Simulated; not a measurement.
Free-standing sheet of SnS, cell area 17.761 Å²:

```yaml
crystal:
  lattice:
    - [4.05369, 0.00000, 0.00000]
    - [0.00000, 4.38145, 0.00000]
    - [0.00000, 0.00000, 31.86973]
  periodic: [true, true, false]
  atoms:
    - { symbol: Sn, position: [0.75000, 0.61740, 0.45377] }
    - { symbol: S, position: [0.25000, 0.01902, 0.46590] }
    - { symbol: S, position: [0.75000, 0.51902, 0.53410] }
    - { symbol: Sn, position: [0.25000, 0.11740, 0.54623] }
```

Computed with DFT PBE+D3(BJ), scalar-relativistic, plane waves, PAW. Settings: cutoff 420 eV, Γ-centred mesh 8×6×1 on the computed 4-atom cell, Gaussian smearing of 0.02 eV; no spin polarisation. The sheet is isolated along c (Coulomb cut-off).

In an external field along +c, atoms held, its energy changes by -10.636 meV a cell at +0.2 V/Å and by -10.636 meV at −0.2 V/Å.

Question: What dipole and polarisability along c does the sheet have?

Answer: ΔE = −pF − αF²/2. The odd part gives p = −[ΔE(+F) − ΔE(−F)]/(2F) = 0.0000 e·Å a cell (none within the accuracy). The even part gives α = −[ΔE(+F) + ΔE(−F)]/F² = 0.5318 e·Å²/V.

Question: What thickness does that polarisability stand for?

Answer: α/(ε0·A) = 0.5318 × 180.95/17.761 = 5.42 Å. For a slab of thickness t and dielectric constant ε this equals t(1 − 1/ε), so it is the thickness over which the sheet would screen the field wholly.

Question: Predict the energy change at +0.35 V/Å.

Answer: −p·0.35 − α·0.35²/2 = -32.57 meV; the calculation gives -32.59 meV, so the response is still linear.

Cost: 4 runs of about 5.6 core-minutes in all, on Arm Neoverse V1, AMD EPYC 7R43 (Zen 3) (shared hosts).